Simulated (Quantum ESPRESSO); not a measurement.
AlIr under changes of volume

One of the cells (13.427 Å³/atom); the others are scaled copies at fixed shape and fractional positions:

```
Ir Al
1.0
     2.99455    0.00000    0.00000
     0.00000    2.99455    0.00000
     0.00000    0.00000    2.99455
Ir Al
1 1
Direct
  0.50000 0.50000 0.50000
  0.00000 0.00000 0.00000
```

The cell comes from a database or a generator and needn't be the stable form of this composition.

```yaml
Program: Quantum ESPRESSO 7.5
Functional: LDA
Potentials_or_basis: GBRV 1.5 LDA
Cutoff: 612 eV
Density_cutoff: 4898 eV
k_mesh: 9 × 9 × 9
Occupations: fermi-dirac, width 0.05 eV
Spin: no spin polarisation
```

| volume (Å³/atom) | energy over the lowest point (meV/atom) | pressure (GPa) |
| --- | --- | --- |
| 12.621 | 15.15 | 10.5 |
| 12.890 | ? | ? |
| 13.158 | 0.00 | -1.1 |
| 13.427 | 6.03 | -6.0 |
| 13.695 | 19.75 | -10.4 |
| 13.964 | 40.42 | -14.3 |
| 14.232 | 67.21 | -17.7 |

Task: What does the run at 12.890 Å³/atom give?

Result: Energy over the lowest point 2.71 meV/atom; pressure 4.3 GPa.

Worked out: A Birch-Murnaghan fit of order 3 (a polynomial in V^(-2/3)) to the other rows has its minimum at 13.10 Å³/atom with B0 = V·E''(V) = 259 GPa and B' = 4.6. It gives 2.69 meV/atom at 12.890 Å³/atom, against the run's 2.71, and -dE/dV = 4.4 GPa, against 4.3.

Energies are extrapolated to zero smearing.

Run times: 7 timed runs behind this (LDA single point; inputs of 2 atoms) took 5.1 to 6.2 s of wall time each (median 5.9 s), on 2 MPI ranks of Intel Xeon Platinum 8375C (Ice Lake). Launch command: `OMP_NUM_THREADS=1 mpirun -n 2 pw.x -nk 2 -in pw.in > pw.out`. The hosts were shared with other jobs, which can slow a run.
